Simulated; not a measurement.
Debugging a calculation of SiO$_{2}$

The input below was meant for crystalline SiO$_{2}$, with PBE, plane waves and PAW.

```yaml
crystal:
  lattice:
    - [4.2573816869, -2.4585013378, 0.0]
    - [4.2573816869, 2.4585013378, 0.0]
    - [0.0, 0.0, 5.407]
  atoms:
    - { symbol: Si, position: [0.4701, 0.0, 0.1667] }
    - { symbol: Si, position: [0.52995, 0.47005, 0.5] }
    - { symbol: Si, position: [0.0, 0.5299, 0.8333] }
    - { symbol: O, position: [0.2671, 0.5861, 0.7147] }
    - { symbol: O, position: [0.8536, 0.4137, 0.6193] }
    - { symbol: O, position: [0.5863, 0.1464, 0.3807] }
    - { symbol: O, position: [0.146, 0.2679, 0.0493] }
    - { symbol: O, position: [0.4139, 0.7329, 0.2853] }
    - { symbol: O, position: [0.7321, 0.854, 0.9507] }
basis:
  ecutwfc: 130
kpoints:
  mp_grid: { grid: [6, 6, 4] }
hamiltonian:
  xc: pbe
scf:
  occupations: { method: gaussian, width: 0.02 }
  max_iter: 70
output:
  forces: true
  stress: true
  eigenvalues: true
```

Command:

```bash
dft run input.yaml --threads 2 --pin off --max-ram 5120MiB --backend cpu --events-out ev --progress --plain --runs-dir out
```

From the log (HF is the Harris–Foulkes energy, dr2 the density residual in eV):

```text
Warning: basis.ecutwfc = 130 eV is below the records' recommended 420 eV, and the density's cutoff is lower with it unless basis.ecutrho_ratio is high enough to keep the records' density cutoff: compare with a run at a higher cutoff
Pseudopotential: Si, paw, valence charge 4, recommended cutoff 420 eV (normal)
Pseudopotential: O, paw, valence charge 6, recommended cutoff 420 eV (normal)
Crystal: 9 atoms, lattice volume = 113.188 Å³
Basis set: ecut = 130 eV, 389 PW (Γ), exchange–correlation on 40×40×48 points (8 copies of the dense FFT grid, shifted against one another)
Bands: 33, of which v1, the nominal top of the filled ones, is band 24 counted from 1 (23 counted from 0)
Symmetry: 2 space group operations
Space group: C2 (ITA 5), of the structure as read, at distance tolerance 4.8e-5 Å
k-points: 47 of 144 (time reversal used)
Initial density: superposition of atomic densities, corrected by the library's trained network
SCF iter   1: HF=-5191.214699 eV  Δρ=3.85e-1  dr2=8.97e1
SCF iter   2: HF=-5152.859390 eV  Δρ=1.47e-1  dr2=8.65e0
SCF iter   3: HF=-5148.945652 eV  Δρ=3.34e-2  dr2=4.31e-1
automatic band count: iteration 3 solves 32 bands in place of 33: the levels show a gap, and the empty bands left out lie too high to hold charge; the band table lists the bands solved (type scf.n_extra_bands for more)
SCF iter   4: HF=-5148.826808 eV  Δρ=2.80e-3  dr2=8.22e-3
automatic band count: iteration 4 solves 31 bands in place of 32: the levels show a gap, and the empty bands left out lie too high to hold charge; the band table lists the bands solved (type scf.n_extra_bands for more)
SCF iter   5: HF=-5148.825443 eV  Δρ=2.72e-4  dr2=4.09e-5
SCF iter   6: HF=-5148.824928 eV  Δρ=4.44e-5  dr2=1.79e-6
SCF iter   7: HF=-5148.824930 eV  Δρ=8.77e-6  dr2=1.00e-7
SCF iter   8: F=-5148.824930 eV  HF=-5148.824930 eV  Δρ=2.70e-6  dr2=9.24e-9
SCF 1 converged in 8 iterations: F = -5148.824930 eV  dr2 = 9.24e-9
SCF converged after 8 iterations
Free energy (F): -5148.824930 eV
E sigma→0 (E₀):  -5148.824930 eV
Fermi energy:    5.369667 eV
--- Forces (eV/Å), atoms counted from 1 ---
  atom   1  Si     0.46149622    -0.30421652    -0.16915452
  atom   2  Si     0.00000000     0.47010379    -0.00000000
  atom   3  Si    -0.46149622    -0.30421652     0.16915452
  atom   4  O      0.70318733     0.54807479     0.19635632
  atom   5  O     -0.38813731    -0.83222002    -0.40211653
  atom   6  O      0.38813731    -0.83222002     0.40211653
  atom   7  O     -0.81249769     0.35331078     0.11692485
  atom   8  O     -0.70318733     0.54807479    -0.19635632
  atom   9  O      0.81249769     0.35331078    -0.11692485
--- Stress (GPa, compression-positive) ---
        4.089163       0.000000       0.292713
        0.000000       3.531861      -0.000000
        0.292711      -0.000000       4.062349
  P = ⅓ Tr σ = 3.8945 GPa (38.945 kbar)
```

**Question.** Which fault does the input hold?
A. A cutoff far under the potentials' need
B. One k-point for a metal
C. Plain mixing at a large step in a long cell
D. A charge on a gapped cell under fixed occupations
E. Spin-orbit coupling without non-collinear spin

**Answer.** A. The plane waves can't represent the pseudo-wavefunctions. The cure is the recommended cutoff.

Fix (which also takes the iteration limit of the reference run):

```diff
 basis:
-  ecutwfc: 130
+  ecutwfc: 420
 scf:
-  max_iter: 70
```

With the mended input the run converges and gives a pressure of 6.99 GPa, a largest force of 0.414 eV/Å, a gap on the mesh of 5.99 eV. The faulty run's energy lay 19.26 eV per atom higher.

Time of the mended run: 20 s on 2 threads of Intel(R) Xeon(R) Processor @ 2.50GHz (Skylake/Cascade Lake), with other jobs on the host, peak memory 0.45 GiB.